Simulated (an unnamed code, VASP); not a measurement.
## Cross-check of B17P18 (V_B) between VASP and the unnamed code

Aim: how closely do two programs agree when they are given the same cell, functional and k mesh? The cell is taken from a series of runs on this material, whose earlier steps may have relaxed, scaled, displaced or heated it; both programs get it as it stands.

Program: the unnamed code. Level of theory: plane waves, with VASP 6.6.1 beside it; r2SCAN. Results are calculated unless marked as measured.

## 1. Starting point

The cell holds 35 atoms: 17 B and 18 P. Its edges and angles: a = 6.415 Å, b = 9.623 Å, c = 9.623 Å, α = 60.0°, β = 60.0°, γ = 60.0°. It derives from BP (BP (F-43m)). Nearest the centre at fractional (0.500, 0.333, 0.667): P19 at 1.94 Å, P22 at 1.95 Å, P20 at 1.96 Å, P28 at 1.97 Å, B5 at 3.18 Å, B16 at 3.18 Å, B3 at 3.18 Å, B10 at 3.19 Å.

Structure file:

```
B P
1.0
     0.00000    4.53637    4.53637
     6.80456    0.00000    6.80456
     6.80456    6.80456    0.00000
B P
17 18
Direct
  0.99555 0.00217 0.00164
  0.99521 0.00147 0.33546
  0.99522 0.00195 0.66797
  0.99875 0.33425 0.00223
  0.99525 0.33397 0.33595
  0.99882 0.33468 0.66868
  0.99585 0.66824 0.00215
  0.99552 0.66769 0.33612
  0.99879 0.66828 0.66820
  0.49540 0.00368 0.99952
  0.49448 0.00137 0.33534
  0.49245 0.00289 0.66600
  0.49490 0.33418 0.00233
  0.49246 0.33202 0.33689
  0.49475 0.66860 0.00262
  0.49538 0.66553 0.33768
  0.49487 0.66837 0.66814
  0.37352 0.25048 0.24937
  0.38205 0.24877 0.58279
  0.37373 0.25344 0.91618
  0.37302 0.58159 0.25193
  0.37374 0.58210 0.58748
  0.37381 0.58313 0.91708
  0.37223 0.91647 0.25050
  0.37351 0.91540 0.58444
  0.37304 0.91790 0.91559
  0.87109 0.25047 0.25138
  0.87677 0.25006 0.58411
  0.87451 0.25077 0.91682
  0.87226 0.58291 0.25133
  0.87456 0.58287 0.58474
  0.87271 0.58362 0.91753
  0.87253 0.91663 0.25055
  0.87111 0.91742 0.58445
  0.87224 0.91744 0.91683
```

## 2. The unnamed code: single point, r2SCAN, pair 1

The unnamed code runs on its PAW soft_1 files.

With cell and atoms fixed, the geometry can't cause a difference; cores, projectors, grids and the points listed under the comparison can.

Contents of input.yaml:

```yaml
crystal:
  checkpoint: "../qm1_M2.relax.run"
  host: checkpoint
basis:
  ecutwfc: 500
  xc_grid: 2
hamiltonian:
  xc: r2scan
  pseudopotentials: { kind: paw, paw: { folder: soft_1 } }
kpoints:
  mp_grid: { grid: [2, 2, 2], shift: [0.5, 0.5, 0.5] }
scf:
  occupations: { method: fermi_dirac, width: 0.01 }
  max_iter: 80
output:
  forces: true
  eigenvalues: true
  charged_corrections: { defect_position: [0.5, 0.333333, 0.666667] }
checkpoint:
  read: "../qm1_M2.relax.run"
  write: "../qm1_M2.point_neutral.run"
  compress: false
  write_wavefunctions: false
  write_every: 100000
magnetization:
  spin_polarized: true
  initial_magnetization: 1
  spin_locking: { lock_magnetization: hard }
```

Launch:

```bash
> dft run input.yaml --threads 4 --pin off --max-ram 7536MiB --backend cpu --events-out ev --progress --plain --runs-dir out
```

Numbers of over 12 decimals in the logs are rounded to 6 here.

What it wrote:

```text
Warning: This run holds its total moment fixed (magnetization.spin_locking.lock_magnetization: hard) and mixes its density by anderson or broyden (scf.mixing.algorithm, typed or taken by auto). Slabs with a fixed moment have converged under broyden above another state at the same moment, at the default mixing steps and at smaller ones, and under scf.lower_state_search: standard, light or off a state that such a mixer [...]
checkpoint.read: neither the saved density nor the saved orbitals are used: the state is of another total charge, and does not settle where this run's electrons and spins go. The run starts from its atoms. Which states do: the manual's quickstart, A charge series.
crystal.checkpoint: the structure is that of <dir>, a `relax` run, at its step 5: its result, under r2scan at a charge of -1 e; 35 atoms read, 1 with a starting moment; this deck's charge is 0 e; this run starts in the magnetic order that was found there; no density is read with it (checkpoint.read); crystal.structure_sha256 for this input is
Engine: dft, x86_64-unknown-linux-gnu
Pseudopotentials: kind: paw
Pseudopotential: B, paw, valence charge 3, recommended cutoff 500 eV (meta_gga), soft_1/B.paw
Pseudopotential: P, paw, valence charge 5, recommended cutoff 500 eV (meta_gga), soft_1/P.paw
Functional definition: r2SCAN
  parameter k0 = 0.174
  parameter k1 = 0.065
  parameter a1 = 4.9479
  exchange = r2scan_x(k0 = k0, k1 = k1, a1 = a1)
  correlation = r2scan_c
Crystal: 35 atoms, lattice volume = 420.086 Å³
Basis set: ecut = 500 eV, 10687 PW (Γ), exchange–correlation on 96×144×144 points (8 copies of the dense FFT grid, shifted against one another)
Bands: 106, of which v1, the nominal top of the filled ones, is band 71 counted from 1 (70 counted from 0)
Symmetry: 1 space group operations
Space group: P1 (ITA 1), of the structure as read, at distance tolerance 7.5e-5 Å
Magnetic group: BNS 1.1 (UNI 1), of the structure as read, at distance tolerance 7.5e-5 Å
k-points: 4 of 8 (time reversal used)
Non-local potential: B, projectors of the file, l = 0: 2, l = 1: 2, l = 2: 1
Non-local potential: P, projectors of the file, l = 0: 2, l = 1: 2, l = 2: 1
PAW form: soft (Blöchl's): semilocal exchange-correlation on the pseudo side does not see the compensation charge
PAW frozen core: B, regenerated for the run's functional (the file was generated under x = pbe(κ = 0.804, μ = 0.219515), c = pbe(β = 0.066725))
PAW frozen core: P, regenerated for the run's functional (the file was generated under x = pbe(κ = 0.804, μ = 0.219515), c = pbe(β = 0.066725))
PAW one-centre angular grid: B, 302 points (default); XC on 223 of its mesh's 2233 points in the sphere
PAW one-centre angular grid: P, 302 points (default); XC on 160 Gauss nodes
Initial density: superposition of atomic densities (chi_scale 0.1, normalization cell)
Starting moments: Σ|m| = 1 μB on 1 of 35 sites
Initial wavefunctions: pseudopotential atomic-orbital guess
Functional: x = r2scan, c = r2scan; τ floored in thin density (d = 2e-4 eV/Å³)
SCF iter   1: F=—  HF=-16346.175861 eV  |F-HF|=—  |Δ(HF+E_count)|=         —  Δρ=4.12e-2 (↑4.12e-2 ↓4.11e-2)  dr2=3.16e1  dr2_τ=8.88e-1  dr2_m=6.58e-2  M=1.000 μB ∫|m|=1.047 μB  β_m=1.20  ethr=3.10e-3  ⟨swp⟩=7.0  Hψ=4303  notcnv=0  defer=55
preconditioner: auto → Resta (q_TF=auto, 2.274 Å⁻¹)  ε∞=4.6  [insulator: Δε(μ)=0.031 eV  Ē_g=11.403 eV  σ=0.010 eV  W_gap=0.63  n_scr=82 (ndim 8)  ℏωp=21.5 eV  f_vac=0.000  D(μ)=9.95/eV (n_scr^D=66)  ε∞_Penn≈4.6]
spin=Collinear: Resta preconditioning applied to the charge; magnetization (m = ρ↑ − ρ↓) channel mixes plain (no charge-response kernel on spin).
SCF iter   2: F=—  HF=-16342.065564 eV  |F-HF|=—  |Δ(HF+E_count)|=    4.11e0  Δρ=2.82e-2 (↑2.82e-2 ↓2.81e-2)  dr2=1.39e1  dr2_τ=2.92e-2  dr2_m=2.56e-3  M=1.000 μB ∫|m|=1.060 μB  β_m=1.20  ethr=3.10e-3  ⟨swp⟩=2.1  Hψ=1442  notcnv=0  defer=236  κ⁻¹=1.0e0(r=1)
SCF iter   3: F=—  HF=-16339.989561 eV  |F-HF|=—  |Δ(HF+E_count)|=    2.08e0  Δρ=1.01e-2 (↑1.00e-2 ↓1.01e-2)  dr2=1.56e0  dr2_τ=6.32e-3  dr2_m=6.89e-4  M=1.000 μB ∫|m|=1.197 μB  β_m=1.20  ethr=3.10e-3  ⟨swp⟩=3.0  Hψ=1251  notcnv=0  defer=236  κ⁻¹=6.4e-2(r=2)
SCF iter   4: F=—  HF=-16339.948389 eV  |F-HF|=—  |Δ(HF+E_count)|=   4.12e-2  Δρ=5.24e-3 (↑5.24e-3 ↓5.23e-3)  dr2=4.89e-1  dr2_τ=1.58e-3  dr2_m=1.23e-4  M=1.000 μB ∫|m|=1.212 μB  β_m=1.20  ethr=1.11e-3  ⟨swp⟩=2.0  Hψ=1022  notcnv=0  defer=236  κ⁻¹=7.6e-3(r=3)
[...]
this state was not tested for a lower state beside it, because the mixer in use, unlike msr1, does not test its closes by its own steps (another_mixer; see scf.mixing.algorithm and scf.lower_state_search)
SCF converged after 17 iterations
Magnetization: 1.0000 μB (71.0000 up, 70.0000 down)
Absolute magnetization: 1.1177 μB (∫|ρ↑−ρ↓|, with the PAW one-centre terms)
Spin contamination: 0.0344 ħ² per cell (⟨S²⟩ above its minimum at these occupations)
Per-site moments (μB) at R_I (Å): [(0.000150445, 0.805803), (0.014576, 0.800713), (-0.00135601, 0.807023), (0.00679569, 0.797527), (0.00754586, 0.804279), (0.086026, 0.802836), (0.00850207, 0.807578), (0.0016527, 0.808140), (0.00754026, 0.804411), (0.086044, 0.802897), (0.00923336, 0.804279), (0.000712573, 0.806886), (-0.000427156, 0.807648), (0.016279, 0.813424), (0.000152053, 0.805862), (0.014583, 0.800653), (0.008 [...]
Free energy (F): -16339.938977 eV
Harris-Foulkes:  -16339.938977 eV  (|F-HF|=1.31e-10)
Internal energy: -16339.938754 eV  (E = F + TS)
E sigma→0 (E₀):  -16339.938866 eV
Entropy (-TS):   -0.000223 eV (-0.006 meV/atom)
Fermi energy:    9.119952 (↑ 9.119952, ↓ 9.121652) eV
--- Per-component energies (eV) ---
  E_band       = 306.710747
  E_kinetic    = 2108.681711
  E_local      = -1135.125724  (includes V_loc(G=0)·N_el)
  E_nonlocal   = 694.260842
  E_hartree    = 322.802643
  E_xc         = -1788.984924
  E_vxc        = -1912.147063  (∫ρ·V_xc dr)
  E_paw        = -11541.624670  (= ΣΔE_a)
  E_vpaw       = -181.549054  (= ΣTr[D̂ρ^β])
  E_aug_tail   = 0.000005  (compensation charges beyond the density's cutoff)
  E_vtau       = 86.985172  (kinetic-family band-sum trace: ∫τ·v_τ [+ j·A + Jᵃ·Aᵃ] dr)
  E_ewald      = -4997.999959
  E_core_change = -1.948678  (= ΣΔE_core)
  E_smearing   = -0.000223  (= −TS)
  E_closure    = 0.000000  (closes the sum)
  Σ components = -16339.938977   (vs F -16339.938977, Δ=0.00e0)
--- Forces (eV/Å), atoms counted from 1 ---
  atom   1  B     -0.37171077    -0.01851526     0.01079688
  atom   2  P      0.15758827     0.08337364    -0.47350143
  atom   3  B     -0.33011191     0.00604752     0.00850261
  atom   4  P      0.03792174    -0.88284403    -0.88104790
  atom   5  B     -0.11620980    -0.00618393    -0.04525820
  atom   6  P      0.17047907     0.17511187    -0.24129072
  atom   7  B     -0.35331409    -0.25899519     0.06255450
  atom   8  P      0.41090786    -0.10812525     0.01155821
  atom   9  B     -0.11496134    -0.05370859    -0.00657019
  atom  10  P      0.16981870    -0.24283777     0.18315316
  atom  11  B     -0.02554779     0.01874046     0.02202364
  atom  12  P      0.49591264    -0.01775622    -0.01828054
  atom  13  B     -0.36542468     0.00095774     0.00024816
  atom  14  P      0.40425278    -0.01948937    -0.01497403
  atom  15  B     -0.37211655     0.01123345    -0.01822104
  atom  16  P      0.15757905    -0.47218224     0.08276243
  atom  17  B     -0.35324528     0.06183381    -0.25895655
  atom  18  P      0.41364251     0.00931472    -0.10392503
  atom  19  B     -0.30183883    -0.01854097     0.08877009
  atom  20  P      0.09674921     0.11378992    -0.01104507
  atom  21  B     -0.35270641     0.03875469     0.03915386
  atom  22  P     -0.00173379     0.43837576     0.44803430
  atom  23  B     -0.06418835     0.50901202     0.15478630
  atom  24  P      0.40799550     0.06901478    -0.16197239
[...]
atom  28  P      0.40402628    -0.16875951     0.06151190
  atom  29  P      0.38940145     0.01872644     0.01169025
  atom  30  B     -0.42805721     0.01725276     0.01926591
  atom  31  P      0.32955021     0.01636508     0.01032304
  atom  32  B     -0.30233154     0.09293899    -0.01828046
  atom  33  P      0.09249025    -0.01616496     0.10728233
  atom  34  B     -0.50064133     0.42979155    -0.05096498
  atom  35  P      0.38574530     0.07593558    -0.01241388
  max |Σ_I F_I| component: 3.50e-3 eV/Å
--- Band table (eV; the first three rows and the last of 8) ---
  k-point 0 ↑: bands = [... 67 lower, 7.8282, 8.1339, 8.8089, 9.0696, 9.5516, 11.1937, 11.4351, 11.7794, ... 31 higher]
  k-point 1 ↑: bands = [... 67 lower, 7.4736, 7.8465, 8.2560, 9.0336, 9.1768, 11.0120, 11.8729, 12.0108, ... 31 higher]
  k-point 2 ↑: bands = [... 67 lower, 7.4737, 7.8465, 8.2556, 9.0340, 9.1765, 11.0122, 11.8730, 12.0110, ... 31 higher]
  k-point 3 ↓: bands = [... 67 lower, 7.4769, 7.7142, 8.6051, 9.4703, 9.5125, 10.9039, 11.1517, 11.1776, ... 31 higher]
```

The job ended after 15 s (4 threads of AMD EPYC 9B45 (Zen 5), shared host; peak memory 1.7 GiB).

The column dr2 measures how far the density is from self-consistency, as an energy; F and HF (Harris–Foulkes) agree once it is small.

## 3. VASP: single point, r2SCAN, pair 1

The same cell, functional, mesh and smearing now go to VASP, with its own data sets.

Lines of VASP's logs that name or quote its potential files are left out.

Contents of INCAR:

```
SYSTEM = B17P18
PREC = Accurate
ENCUT = 460
EDIFF = 1E-06
NELM = 200
ISMEAR = -1
SIGMA = 0.01
LREAL = Auto
ALGO = Normal
METAGGA = R2SCAN
LASPH = .TRUE.
NBANDS = 96
ISPIN = 2
MAGMOM = 0 -0 0.01 0.01 0.01 0.01 -0 0 0.01 0.01 -0 0.01 0.01 0.01 0 0.01 0.01 0.01 0.01 0.09 0 0.09 0 0.02 0.01 0 0.01 0.07 0 0 0 0 0 0.01 0
LORBIT = 11
LWAVE = .FALSE.
LCHARG = .FALSE.
ISIF = 2
ISYM = 0
NUPDOWN = 1
GGA_COMPAT = .FALSE.
LMIXTAU = .TRUE.
KPAR = 4
```

Contents of POSCAR:

```
B17P18
1.0
    0.0000000000      4.5363708171      4.5363708171
    6.8045562257      0.0000000000      6.8045562257
    6.8045562257      6.8045562257      0.0000000000
B P
17 18
Direct
    0.9955451073      0.0021652645      0.0016387138
    0.9952125102      0.0014720341      0.3354584134
    0.9952152774      0.0019472101      0.6679749334
    0.9987539404      0.3342450533      0.0022336012
    0.9952530241      0.3339708133      0.3359545309
    0.9988205895      0.3346803804      0.6686772279
    0.9958537051      0.6682439379      0.0021517499
    0.9955205179      0.6676938679      0.3361159297
    0.9987853431      0.6682772947      0.6681967157
    0.4954045599      0.0036790045      0.9995235570
    0.4944826927      0.0013715080      0.3353401562
    0.4924539011      0.0028876096      0.6659952205
    0.4948970589      0.3341828986      0.0023304465
    0.4924600173      0.3320189702      0.3368921938
    0.4947532384      0.6686033043      0.0026228189
    0.4953827446      0.6655303916      0.3376768441
    0.4948724479      0.6683748749      0.6681431260
    0.3735190355      0.2504757824      0.2493740521
    0.3820477645      0.2487682596      0.5827857383
    0.3737259762      0.2534351240      0.9161838350
    0.3730179481      0.5815912400      0.2519291483
    0.3737421045      0.5820992404      0.5874804539
    0.3738078244      0.5831260059      0.9170814973
    0.3722337471      0.9164737140      0.2505038171
    0.3735099992      0.9153997004      0.5844382089
    0.3730390884      0.9179006300      0.9155872679
    0.8710862038      0.2504727251      0.2513821357
    0.8767711216      0.2500635560      0.5841119188
    0.8745120985      0.2507720015      0.9168217656
    0.8722593905      0.5829067496      0.2513283487
    0.8745584581      0.5828704478      0.5847406298
    0.8727128889      0.5836195067      0.9175323057
    0.8725288281      0.9166261899      0.2505521566
    0.8711095035      0.9174215736      0.5844520594
    0.8722436125      0.9174427198      0.9168328377
```

Contents of KPOINTS:

```
Points of the shifted mesh
8
Reciprocal
 0.2500000000  0.2500000000  0.2500000000 1
 0.2500000000  0.2500000000  0.7500000000 1
 0.2500000000  0.7500000000  0.2500000000 1
 0.2500000000  0.7500000000  0.7500000000 1
 0.7500000000  0.2500000000  0.2500000000 1
 0.7500000000  0.2500000000  0.7500000000 1
 0.7500000000  0.7500000000  0.2500000000 1
 0.7500000000  0.7500000000  0.7500000000 1
```

PAW data sets: B and P (PBE family, release 64).

Launch:

```bash
> mpirun -np 4 vasp_std
```

What it wrote:

```text
[banner, memory and clock lines left out]
running    4 mpi-ranks, on    1 nodes
[...]
|                                                                             |
|               ----> ADVICE to this user running VASP <----                  |
|                                                                             |
|     You enforced a specific xc type in the INCAR file but a different       |
|     [... a line on the potential file left out ...]
|     I HOPE YOU KNOW WHAT YOU ARE DOING!                                     |
|                                                                             |

 LDA part: xc-table for (None), standard interpolation
 POSCAR, INCAR and KPOINTS ok, starting setup
[...]
entering main loop
       N       E                     dE             d eps       ncg     rms          rms(c)
DAV:   1     0.338118583785E+03    0.33812E+03   -0.59353E+04  3072   0.122E+03
DAV:   2    -0.292255518126E+03   -0.63037E+03   -0.59668E+03  3744   0.217E+02
DAV:   3    -0.332398396191E+03   -0.40143E+02   -0.39576E+02  3832   0.522E+01
DAV:   4    -0.333197789192E+03   -0.79939E+00   -0.79445E+00  3872   0.799E+00
[...]
DAV:  20    -0.300315649341E+03   -0.16628E-04   -0.47569E-04  3720   0.335E-02    0.863E-03
DAV:  21    -0.300315654295E+03   -0.49540E-05   -0.97534E-05  3760   0.164E-02    0.712E-03
DAV:  22    -0.300315655050E+03   -0.75490E-06   -0.88201E-06  3232   0.486E-03
   1 F= -.30031566E+03 E0= -.30031563E+03  d E =-.450663E-04  mag=     1.0000
```

Parts of OUTCAR (step 3):

```text
  Total        0.0794426     -4.2003825     -4.1917757      0.7737588     -3.1025247      0.7881562
  in kB        0.3029883    -16.0199539    -15.9871283      2.9510597    -11.8328042      3.0059705
  external PRESSURE =     -10.5680313 kB  Pullay stress =       0.0000000 kB

 POSITION                                       TOTAL-FORCE (eV/Angst)
 -----------------------------------------------------------------------------------
      0.02588      4.52731      4.53090        -0.369195     -0.012924      0.016281
      2.29266      6.79730      4.52467        -0.329811      0.015381      0.017526
      4.55852      9.05994      4.52792        -0.131047      0.016825     -0.027795
      2.28959      4.54592      6.80511        -0.353433     -0.241044      0.077344
      4.55854      6.80086      6.78736        -0.130108     -0.036138      0.017809
      6.82740      9.08107      6.80837        -0.037718      0.058323      0.061787
      4.56175      4.53220      9.06467        -0.360647      0.002992      0.001980
      6.83048      6.80317      9.05941        -0.368876      0.016601     -0.012554
      9.09411      9.07764      9.07819        -0.353017      0.075683     -0.242131
      6.82635      9.04865      2.27237        -0.321757     -0.015989      0.102992
      2.29117      4.52500      2.25249        -0.357899      0.054557      0.054670
      4.55145      6.76576      2.25360        -0.054857      0.570854      0.193306
      2.28982      2.26089      4.51900        -0.499553     -0.039724      0.467905
      4.55164      4.52638      4.49322        -0.055831      0.194168      0.565944
[...]
-----------------------------------------------------------------------------------
    total drift:                               -0.000483      0.012241      0.012307

  FREE ENERGIE OF THE ION-ELECTRON SYSTEM (eV)
  ---------------------------------------------------
  free  energy   TOTEN  =      -300.3156550498 eV

  energy  without entropy=     -300.3156099836  energy(sigma->0) =     -300.31563252

 magnetization (x)
# of ion       s       p       d       tot
------------------------------------------
    1       -0.000   0.000   0.000   0.000
    2       -0.001  -0.001   0.000  -0.002
    3        0.001   0.008   0.000   0.008
    4        0.001   0.009   0.000   0.010
    5        0.001   0.008   0.000   0.008
    6        0.002   0.008   0.000   0.010
    7       -0.000  -0.001   0.000  -0.001
    8       -0.000   0.000   0.000   0.000
    9        0.001   0.009   0.000   0.010
   10        0.002   0.010   0.000   0.013
   11       -0.001  -0.001   0.000  -0.001
   12        0.001   0.011   0.000   0.013
   13       -0.000   0.006   0.000   0.006
[...]
--------------------------------------------------
tot          0.074   0.510   0.000   0.584

[... 3 further parts left out ...]
[key lines of the parts left out:]
E-fermi :   7.3124
```

The run ends at a pressure of -1.06 GPa, with forces up to 1.4 eV/Å.

## 4. Side by side

Known differences besides the potentials themselves: VASP starts from the moments at which the unnamed code ended; VASP keeps PBE cores, the unnamed code makes them for the functional; the cutoff is 500 eV in the unnamed code and 460 eV in VASP (PREC = Accurate, projectors in real space); site moments are counted in spheres of each program's own size. Total energies have different zeros and are not compared.

Both answers:

```
                             quantity  unnamed  VASP  difference
total moment, fixed by the input (μB)    1.00  1.00        0.00
                   moment on P28 (μB)    0.07  0.14       -0.07
                   moment on P20 (μB)    0.09  0.13       -0.04
                   moment on P22 (μB)    0.09  0.13       -0.04
```

Forces on 9 of the 35 atoms, those with the largest forces and the largest differences (eV/Å; atoms numbered as in POSCAR):

```csv
atom,"unnamed code x, y, z","VASP x, y, z"
B12,"-0.064, 0.509, 0.155","-0.055, 0.571, 0.193"
B13,"-0.498, -0.051, 0.426","-0.500, -0.040, 0.468"
B14,"-0.065, 0.155, 0.505","-0.056, 0.194, 0.566"
B17,"-0.501, 0.430, -0.051","-0.503, 0.473, -0.039"
P18,"0.158, 0.083, -0.474","0.162, 0.049, -0.519"
P19,"0.038, -0.883, -0.881","0.034, -0.959, -0.960"
P20,"0.170, 0.175, -0.241","0.228, 0.160, -0.292"
P22,"0.170, -0.243, 0.183","0.226, -0.297, 0.173"
P28,"-0.002, 0.438, 0.448","-0.057, 0.436, 0.444"
```

The forces differ by 24 meV/Å r.m.s., which is 8.6 % of the r.m.s. force of 0.278 eV/Å (both taken over all components).

(Part 1 of 2 ends here.)

[Lines on the potential files, build, host, timing and source positions are cut from VASP's logs without a mark.]

[Logs are printed without paths, hosts, clocks, repeated set-up lines and the standing remarks that a program may print on its own settings, such as how far it seeks lower states.]

[Hosts, paths, dates, database ids (printed as entryN), source tags and the programs' standing remarks are cut or masked in the printed files.]

[VASP runs that did not converge can be left out without a line of their own.]
